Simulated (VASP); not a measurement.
# TiSe₂: relaxed cell and band gap, by functional

TiSe₂, P-3m1 (no. 164), 3 atoms in the cell.

| Functional | Volume (Å³/atom) | Change from the starting volume (fraction) | Gap, path and mesh (eV) | Time (s) |
|---|---|---|---|---|
| SOGGA11 (libxc) | 28.22 | 0.302 | 0.00 | 775 |
| APBE (libxc) | 25.67 | 0.185 | 0.00 | 202 |
| PBEint (libxc) | 21.45 | -0.010 | 0.00 | 181 |
| RGE2 (libxc) | 22.92 | 0.058 | 0.00 | 243 |
| HTBS (libxc) | 21.26 | -0.019 | 0.00 | 141 |
| N12 (libxc) | 21.86 | 0.009 | 0.00 | 336 |
| KT2 (libxc) | 19.76 | -0.088 | 0.00 | 218 |
| PBE (libxc) | 24.21 | 0.117 | 0.00 | 441 |

Limits: rows 1, 2, 4, 6, 8: the cell opens along one direction, as layers do when no dispersion term holds them together.

## Input of the first row

INCAR.step1:
```
SYSTEM = TiSe2
PREC = Accurate
ENCUT = 600
EDIFF = 1E-7
ISMEAR = 0
SIGMA = 0.02
LREAL = .False.
LASPH = .True.
GGA_COMPAT = .False.
ALGO = Normal
NELM = 150
ISIF = 3
LWAVE = .False.
LCHARG = .False.
GGA = LIBXC
LIBXC1 = GGA_X_SOGGA11
LIBXC2 = GGA_C_SOGGA11
IBRION = 2
EDIFFG = -0.005
NSW = 60
KPAR = 2
```

INCAR.step2, as INCAR.step1 but for:
```
- NSW = 60
+ NSW = 40
```

INCAR.step3, as INCAR.step2 but for:
```
- ISIF = 3
- IBRION = 2
- EDIFFG = -0.005
- NSW = 40
+ ISIF = 2
+ NBANDS = 19
```

KPOINTS:
```
k-points
0
Gamma
  7 7 4
```

KPOINTS_OPT:
```
path GMKGALHA,LM,KH
8
line-mode
reciprocal
 0.0000000000  0.0000000000  0.0000000000  G
 0.5000000000  0.0000000000  0.0000000000  M

 0.5000000000  0.0000000000  0.0000000000  M
 0.3333333333  0.3333333333  0.0000000000  K

 0.3333333333  0.3333333333  0.0000000000  K
 0.0000000000  0.0000000000  0.0000000000  G

 0.0000000000  0.0000000000  0.0000000000  G
 0.0000000000  0.0000000000  0.5000000000  A

 0.0000000000  0.0000000000  0.5000000000  A
 0.5000000000  0.0000000000  0.5000000000  L

 0.5000000000  0.0000000000  0.5000000000  L
 0.3333333333  0.3333333333  0.5000000000  H

 0.3333333333  0.3333333333  0.5000000000  H
 0.0000000000  0.0000000000  0.5000000000  A

 0.5000000000  0.0000000000  0.5000000000  L
 0.5000000000  0.0000000000  0.0000000000  M

 0.3333333333  0.3333333333  0.0000000000  K
 0.3333333333  0.3333333333  0.5000000000  H
```

POSCAR.step1:
```
TiSe2
1.0
    3.5360000000      0.0000000000      0.0000000000
   -1.7680000000      3.0622658278      0.0000000000
    0.0000000000      0.0000000000      6.0040000000
Se Ti
2 1
Direct
    0.6666666667      0.3333333333      0.7448000000
    0.3333333333      0.6666666667      0.2552000000
    0.0000000000      0.0000000000      0.0000000000
```

Commands (each step's output is kept before the next begins):
```
cat potpaw_PBE.64/Se/POTCAR potpaw_PBE.64/Ti_sv/POTCAR > POTCAR
cp INCAR.step1 INCAR
cp POSCAR.step1 POSCAR
mpirun -np 2 vasp_std > vasp.out
cp CONTCAR POSCAR
rm WAVECAR CHG
cp INCAR.step2 INCAR
mpirun -np 2 vasp_std > vasp.out
cp CONTCAR POSCAR
rm WAVECAR CHG
cp INCAR.step3 INCAR
mpirun -np 2 vasp_std > vasp.out
```

Changes of the last row against the first:
```
(all steps)
- LIBXC1 = GGA_X_SOGGA11
- LIBXC2 = GGA_C_SOGGA11
+ LIBXC1 = GGA_X_PBE
+ LIBXC2 = GGA_C_PBE
```

VASP 6.6.1 took 775 s on 2 cores (Intel Xeon Platinum 8488C (Sapphire Rapids)), a shared host.
